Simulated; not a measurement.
What strain does to PbI2 (P-3m1)

A 3-atom cell of PbI2 started from a crystallographic database, relaxed with r2SCAN+rVV10 in a PAW code. Space group P-3m1 (No. 164), trigonal; conventional cell a = 4.566 Å, c = 7.041 Å, 42.37 Å³ an atom. Pb is surrounded by 6 I at 3.24 Å; I is surrounded by 3 Pb at 3.24 Å.

The axes x, y and z are those of this cell:
```xyz
3
Lattice="4.5657 0.0000 0.0000 -2.2829 3.9540 0.0000 0.0000 0.0000 7.0411" Properties=species:S:1:pos:R:3 pbc="T T T"
Pb    0.0000    0.0000    0.0000
I     0.0000    2.6360    1.8784
I     2.2829    1.3180    5.1627
```

Unstrained: PBE gives a direct gap of 2.228 eV at A. r2SCAN gives a direct gap of 2.623 eV at A. HSE06 gives a direct gap of 2.932 eV at A. Meshes: PBE 6×6×4, r2SCAN 6×6×4, HSE06 6×6×4. Strains are changes of length per length, and xy shears are angles. After each strain the atoms were relaxed again with r2SCAN+rVV10 within the symmetry that the strain leaves, so tilts or polar shifts that break it weren't tested; points keep the names that they have in the unstrained zone. (Simulation; spin polarisation is off.)

Changes of the least gap in eV (an overlap counts as a negative gap):
```csv
strain,volume change (%),space group,PBE,r2SCAN,HSE06
"xy shear, engineering strain (angle) -3.57 %",0.0,P-1,-0.019,-0.023,-0.021
"biaxial +5.01 % in x and y, z held",+10.3,P-3m1,-0.096,-0.122,-0.086
```

Xy shear, engineering strain (angle) -3.57 %. HSE06: the gap goes from 2.932 to 2.911 eV (-0.021 eV). Stress change with PBE, compression positive: xx +0.01, yy +0.03, zz +0.03, xy +0.32, xz -0.12 GPa.

Biaxial +5.01 % in x and y, z held. HSE06: the gap goes from 2.932 to 2.846 eV (-0.086 eV); it turns from direct (A) to indirect (H → A). Stress change with PBE, compression positive: xx -1.56, yy -1.56, zz -0.73 GPa.

Spin-orbit coupling is left out; in compounds of Pb, Bi, Tl or Hg it can lower a gap by up to about 1 eV, split its edges or invert the bands.

Wall-clock times with 3 atoms in the input: PBE single point (3 runs), 1.6 to 4.6 s each; r2SCAN single point (3 runs), 3.1 to 9.8 s each; HSE06 single point (3 runs), 99 s to 4.5 min each. They ran on 4 threads of Arm Neoverse V1 or Arm Neoverse V2. Launch command: `dft run input.yaml --threads 4 --pin off --max-ram 5529MiB --backend cpu --events-out ev --progress --plain --runs-dir out`. The times give a sense of scale, and aren't a controlled comparison. The hosts were shared, so the times are rough. The program was a development build.
